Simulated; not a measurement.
## Ba₂SrTi₃O₉: do the settings matter for the field gradients?

Cell: a computed structure from the Materials Project (it need not be an observed phase), atoms as given.

```cif
data_Ba2SrTi3O9
_symmetry_space_group_name_H-M 'Cmm2'
_symmetry_Int_Tables_number 35
_cell_length_a 5.6444
_cell_length_b 16.9095
_cell_length_c 4.0980
_cell_angle_alpha 90.000
_cell_angle_beta 90.000
_cell_angle_gamma 90.000
loop_
_atom_site_label
_atom_site_type_symbol
_atom_site_symmetry_multiplicity
_atom_site_Wyckoff_symbol
_atom_site_fract_x
_atom_site_fract_y
_atom_site_fract_z
Ba Ba 4 e 0.5000 0.8330 0.9950
Sr Sr 2 a 0.0000 0.0000 0.0048
Ti4 Ti 4 e 0.5000 0.3353 0.5137
Ti6 Ti 2 b 0.5000 0.0000 0.5143
O7 O 4 e 0.5000 0.3374 0.9645
O9 O 2 b 0.5000 0.0000 0.9644
O10 O 8 f 0.2470 0.9183 0.4730
O11 O 4 c 0.7500 0.7500 0.4781
```

One atom of each set is listed; the run and its k-mesh use a cell of 15 atoms with edges of 8.91, 8.91, 4.10 Å.

Reference run. Computed with an electronic-structure code: DFT, PBE, plane waves and PAW, scalar-relativistic, 420 eV cutoff, Γ-centred 4×4×5 k-points, Fermi–Dirac smearing 0.02 eV.

**Question.** The input is changed as follows: `scf.initial_density.chi_scale`: not typed → 0.1; `total_charge`: not typed → -1. What happens to V_zz (10²¹ V/m²) and η?

**Answer.** 

```
site  V_zz reference  η reference  V_zz changed  η changed
  Ba            1.17         0.16          1.23       0.12
  Sr            1.02         0.73          1.09       0.73
 Ti4            1.34         0.27          1.73       0.12
 Ti6            1.47         0.65          2.07       0.27
  O7            1.59         0.23          1.02       0.46
  O9            1.35         0.47         -0.80       0.97
 O10            2.45         0.12          1.49       0.37
 O11            2.83         0.33          1.87       0.64
```

The largest change of V_zz along a kept axis is on O10, from 2.45 to 1.49. In per cent, |V_zz| changes by -39 to -34 on O (all sites that start above 2). Where |V_zz| stays above 0.1 and the axes keep their order, η moves most on Ti6, from 0.65 to 0.27. On O9 the largest principal value lies along another axis in the second run, so the two V_zz can't be compared directly. The changed cell holds a charge of -1 on a uniform background, so it isn't the neutral crystal. It has an odd number of electrons and no spin polarisation, so the extra carrier is shared by both spins and spread out, where a real one carries spin and can localise. At these positions the changed run has forces up to 1.0 eV/Å, so its atoms aren't at their own equilibrium. The gap no longer holds the Fermi energy in the changed run, so its gradients also hang on the k-mesh and the smearing. SCF iterations: 6 and 9.

On the reference run: Without spin–orbit coupling (the program notes it for Ba and Sr) the gradients can shift by some per cent, and by up to a factor of two, as the program warns.

Of two timed runs behind this (inputs of 15 atoms), the shorter took 42 s of wall time and the longer 52 s, on one thread of Arm Neoverse V2. Launch command: `dft run input.yaml --threads 1 --pin off --max-ram 2560MiB --backend cpu --events-out ev --progress --plain --runs-dir out`. The hosts were shared, so the times are rough. The program was a development build.
